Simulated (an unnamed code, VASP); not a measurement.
# TiSi: VASP beside the unnamed code

```
Ti Si
1.0
     3.84894    0.00000    0.00000
     0.00000    1.83047    2.16764
     0.00000   -1.83047    2.16764
Ti Si
1 1
Direct
  0.00000 0.04484 0.04484
  0.50000 0.55666 0.55666
```

Change from the starting cell: volume scaled by 1.04.

Alike in both runs: task single point; functional PBE; k mesh 7 × 10 × 10; occupations fermi-dirac, width 0.05 eV; no spin polarisation.

|  | VASP | unnamed code |
| --- | --- | --- |
| version | VASP 6.6.1 | unnamed code |
| potentials or method | VASP PAW PBE potentials, release 64 (Ti_sv, Si) | unnamed-code PAW |
| plane-wave cutoff (eV) | 520 | 420 |
| valence electrons in the cell | 16 | 16 |

The unnamed code gave:

```
gap on the k mesh at the Fermi level (eV)       : none
pressure (GPa)                                  : -5.1
largest component of the traceless stress (GPa) : 0.14
rms of the force components (eV/Å)              : 0.019
```

Question: Which values does VASP return?

Answer: gap on the k mesh at the Fermi level (eV): none; pressure (GPa): -5.1; largest component of the traceless stress (GPa): 0.15; rms of the force components (eV/Å): 0.019.

Atom by atom the forces differ by 0.000 eV/Å (rms over components). A gap of «none» marks a metal or a gap that the smearing closes.

Cost of the runs:

|  | VASP | unnamed code |
| --- | --- | --- |
| wall time | not given | 1.8 s |
| run on | 1 core | 2 threads |
| processor | Intel Xeon 6975P-C (Granite Rapids) | Arm Neoverse V2 |
| launch command | `mpirun -np 1 vasp_std > vasp.out` | `dft run input.yaml --threads 2 --pin off --max-ram 5120MiB --backend cpu --events-out ev --progress --plain --runs-dir out` |

Each run was timed once on a host shared with other jobs, which can slow it. A run may also have computed things that aren't shown. The unnamed code was a development build. These times show the scale of the cost.
